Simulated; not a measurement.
**Sensitivity of the gradients in KBS₂O₈ to the input**

Cell: a Materials Project structure (computed, not necessarily an observed phase), atoms as given.

Space group P4/ncc:1 (No. 130); a = 9.2261, c = 7.5428 Å.

| site | Wyckoff | site symmetry | x | y | z |
| --- | --- | --- | --- | --- | --- |
| K | 4c | 4.. | 0.5000 | 0.0000 | 0.4363 |
| B | 4b | -4.. | 0.0000 | 0.0000 | 0.5000 |
| S | 8f | ..2 | 0.8461 | 0.1539 | 0.2500 |
| O17 | 16g | 1 | 0.2957 | 0.8740 | 0.1781 |
| O33 | 16g | 1 | 0.4670 | 0.3708 | 0.3915 |

One atom of each set is listed.

Reference run. Computed with an electronic-structure code: DFT, PBE, plane waves and PAW, scalar-relativistic, 420 eV cutoff, Γ-centred 3×3×3 k-points, Fermi–Dirac smearing 0.02 eV.

Task: The input is changed as follows: `hamiltonian.dispersion`: not typed → d3bj; `basis.ecutwfc`: not typed → 29.4 Ry. What happens to V_zz (10²¹ V/m²) and η?

Result: 

```json
{"site": "K", "V_zz reference": "0.091", "η reference": "0.00", "V_zz changed": "0.089", "η changed": "0.00"}
{"site": "B", "V_zz reference": "-0.16", "η reference": "0.00", "V_zz changed": "-0.16", "η changed": "0.00"}
{"site": "S", "V_zz reference": "-6.47", "η reference": "0.80", "V_zz changed": "-6.46", "η changed": "0.80"}
{"site": "O17", "V_zz reference": "12.65", "η reference": "0.13", "V_zz changed": "12.62", "η changed": "0.13"}
{"site": "O33", "V_zz reference": "15.88", "η reference": "0.39", "V_zz changed": "15.85", "η changed": "0.39"}
```

The largest change of V_zz is on O33, from 15.88 to 15.85. The dispersion term itself leaves the density as it is. SCF iterations: 8 and 8. New warnings: cutoff below recommended. In the changed run the cutoff of 400 eV lies below the one recommended for these PAW files, yet the gradients stay close to the reference.

On the reference run: The largest force is 0.3 eV/Å, so the atoms aren't at the calculated equilibrium and relaxing them would move these values.

Of two timed runs behind this (inputs of 48 atoms), the shorter needed 2.8 min of wall time and the longer 2.9 min, on one thread of Intel Xeon at 2.5 GHz (Skylake/Cascade Lake). Launch command: `dft run input.yaml --threads 1 --pin off --max-ram 3072MiB --backend cpu --events-out ev --progress --plain --runs-dir out`. The hosts were shared with other jobs. The program was a development build.
